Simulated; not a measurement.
**Bands of LaPt5**

```
La Pt
1.0
     5.39300    0.00000    0.00000
    -2.69650    4.67048    0.00000
     0.00000    0.00000    4.38800
La Pt
1 5
Direct
  0.00000 0.00000 0.00000
  0.33333 0.66667 0.00000
  0.66667 0.33333 0.00000
  0.50000 0.00000 0.50000
  0.50000 0.50000 0.50000
  0.00000 0.50000 0.50000
```

Atom numbers follow the list: La1, Pt2, Pt3, Pt4, Pt5, Pt6.

The geometry is COD entry 1523073, unchecked; take it as a test cell.

Spin polarisation is left out, and whether a magnetic state lies lower isn't shown here.

No spin–orbit coupling, which matters for the heavy atoms here.

Method: DFT, PBE, all-electron LAPW, scalar-relativistic.

Sampling and basis: a Γ-centred 8×8×8 k mesh, Fermi–Dirac smearing of 0.08 eV, basis error target 1 meV/atom, no spin polarisation.

Points in fractions of the reciprocal vectors of this cell: Γ (0, 0, 0), M (0.5, 0, 0), K (0.333, 0.333, 0), A (0, 0, 0.5), L (0.5, 0, 0.5), H (0.333, 0.333, 0.5). The path joins them by straight lines in the order Γ–M–K–Γ–A–L–H–A–L; legs that retrace an earlier one aren't tabulated. Energies are in eV from the Fermi level.

Problem. Metal or insulator at this level of theory?

Solution. No gap opens: metallic or semimetallic.

Problem. Tabulate bands 115 to 122, counted from the lowest band of the run, along the path.

Solution. 
| k (1/Å) | point | band 115 | band 116 | band 117 | band 118 | band 119 | band 120 | band 121 | band 122 |
| --- | --- | --- | --- | --- | --- | --- | --- | --- | --- |
| 0.00 | Γ | -1.29 | -1.29 | 0.11 | 0.53 | 0.53 | 0.65 | 0.99 | 1.85 |
| 0.17 |  | -1.34 | -1.31 | -0.18 | -0.16 | 0.17 | 0.53 | 1.45 | 1.55 |
| 0.34 |  | -1.44 | -1.38 | -1.04 | -0.70 | -0.69 | 0.53 | 0.78 | 2.01 |
| 0.50 |  | -1.64 | -1.52 | -1.48 | -1.33 | -1.10 | 0.33 | 0.53 | 2.26 |
| 0.67 | M | -1.80 | -1.61 | -1.54 | -1.41 | -1.21 | 0.17 | 0.53 | 2.36 |
| 0.77 |  | -1.79 | -1.69 | -1.62 | -1.32 | -1.21 | 0.10 | 0.53 | 2.28 |
| 0.87 |  | -1.77 | -1.73 | -1.68 | -1.23 | -1.19 | -0.11 | 0.53 | 2.04 |
| 0.96 |  | -1.73 | -1.68 | -1.53 | -1.21 | -1.09 | -0.36 | 0.53 | 1.88 |
| 1.06 | K | -1.69 | -1.69 | -1.50 | -1.12 | -1.12 | -0.49 | 0.53 | 1.83 |
| 1.26 |  | -1.82 | -1.59 | -1.44 | -1.43 | -0.89 | -0.19 | 0.53 | 1.93 |
| 1.45 |  | -1.50 | -1.44 | -1.23 | -1.06 | -0.55 | 0.45 | 0.53 | 2.05 |
| 1.64 |  | -1.36 | -1.31 | -0.32 | -0.26 | 0.08 | 0.53 | 1.32 | 1.64 |
| 1.84 | Γ | -1.29 | -1.29 | 0.11 | 0.53 | 0.53 | 0.65 | 0.99 | 1.85 |
| 2.02 |  | -1.25 | -1.25 | 0.04 | 0.04 | 0.13 | 0.18 | 0.65 | 1.83 |
| 2.20 |  | -1.39 | -1.02 | -1.02 | -0.95 | -0.95 | 0.22 | 0.65 | 1.57 |
| 2.37 |  | -1.25 | -1.00 | -1.00 | -0.52 | -0.52 | 0.43 | 0.65 | 1.01 |
| 2.55 | A | -0.87 | -0.79 | -0.79 | -0.05 | -0.05 | 0.54 | 0.54 | 0.65 |
| 2.72 |  | -1.19 | -0.91 | -0.81 | -0.12 | 0.09 | 0.37 | 0.43 | 0.57 |
| 2.89 |  | -1.38 | -1.08 | -0.95 | -0.74 | -0.63 | 0.32 | 0.54 | 0.89 |
| 3.06 |  | -1.44 | -1.29 | -1.28 | -0.93 | -0.48 | -0.18 | 0.52 | 0.91 |
| 3.23 | L | -1.60 | -1.52 | -0.91 | -0.91 | -0.65 | -0.25 | 0.52 | 0.77 |
| 3.32 |  | -1.56 | -1.52 | -1.03 | -0.87 | -0.71 | -0.11 | 0.41 | 0.76 |
| 3.42 |  | -1.52 | -1.44 | -1.22 | -0.88 | -0.76 | 0.15 | 0.17 | 0.74 |
| 3.52 |  | -1.55 | -1.33 | -1.32 | -1.03 | -0.60 | -0.16 | 0.47 | 0.77 |
| 3.61 | H | -1.58 | -1.30 | -1.30 | -1.04 | -0.42 | -0.42 | 0.75 | 0.75 |
| 3.81 |  | -1.54 | -1.30 | -1.30 | -1.17 | -0.37 | -0.01 | 0.03 | 1.14 |
| 4.00 |  | -1.52 | -1.52 | -1.00 | -0.55 | -0.44 | -0.01 | 0.38 | 1.10 |
| 4.20 |  | -1.27 | -0.86 | -0.84 | -0.36 | 0.24 | 0.32 | 0.45 | 0.55 |
| 4.39 | A | -0.87 | -0.79 | -0.79 | -0.05 | -0.05 | 0.54 | 0.54 | 0.65 |

Timing: the run behind this (6 atoms in its input) needed 3.1 min (wall time) on 2 threads (processor not recorded). The program was a development build.
